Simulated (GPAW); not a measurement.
Crystal: ZnCu2SnSe4.

```xyz
8
Lattice="-2.8856 2.8856 5.7398 2.8856 -2.8856 5.7398 2.8856 2.8856 -5.7398" Properties=species:S:1:pos:R:3 pbc="T T T"
Sn    0.0000    0.0000    5.7398
Se    4.3846    1.3475    1.4921
Se   -1.4990    1.5381    7.2320
Se    1.3475    1.3866   -1.4921
Se    1.5381    1.4990    4.2477
Zn    0.0000    2.8856    2.8699
Cu    0.0000    0.0000    0.0000
Cu    2.8856    0.0000    2.8699
```

The cell comes from a database or a generator and needn't be the stable form of this composition.

Base run:

| Quantity | Value |
| --- | --- |
| Program | GPAW 26.7.0 |
| Functional | LDA |
| Potentials or basis | the program's PAW data sets (release 1.2.1) made for this functional |
| Cutoff | 450 eV |
| Basis | pw |
| k mesh | 4 × 4 × 4 |
| Occupations | fermi-dirac, width 0.05 eV |
| Spin | no spin polarisation |

Its results: band gap on the k mesh 0.05 eV, direct; pressure -6.1 GPa; largest force 0.121 eV/Å.

Q: The run is repeated on the same cell with these changes: functional from LDA to PBE; potentials or basis from the program's PAW data sets (release 1.2.1) made for this functional to GPAW PAW data sets (gpaw-data 1.2.1). What comes out?

A: Band gap on the k mesh none (metal or under the smearing width); pressure -0.7 GPa; largest force 0.053 eV/Å.

Caveats: some runs use coarse meshes; with this Cu data set, volumes or pressures lay over 1.5 % or 2 GPa off other programs in two to four cells of ten; the cutoff is short for stress and forces, so pressures can be off by a GPa or more; spin-orbit coupling is left out, which moves the levels of the heavy elements (some runs); the run has no spin polarisation (some runs).

A k mesh can miss the band edges.

Wall-clock times with 8 atoms in the input: LDA single point, 2.2 min; PBE single point, 2.3 min. They ran on one thread of Arm Neoverse V1. The times give a sense of scale, and aren't a controlled comparison. The hosts were shared, so the times are rough.
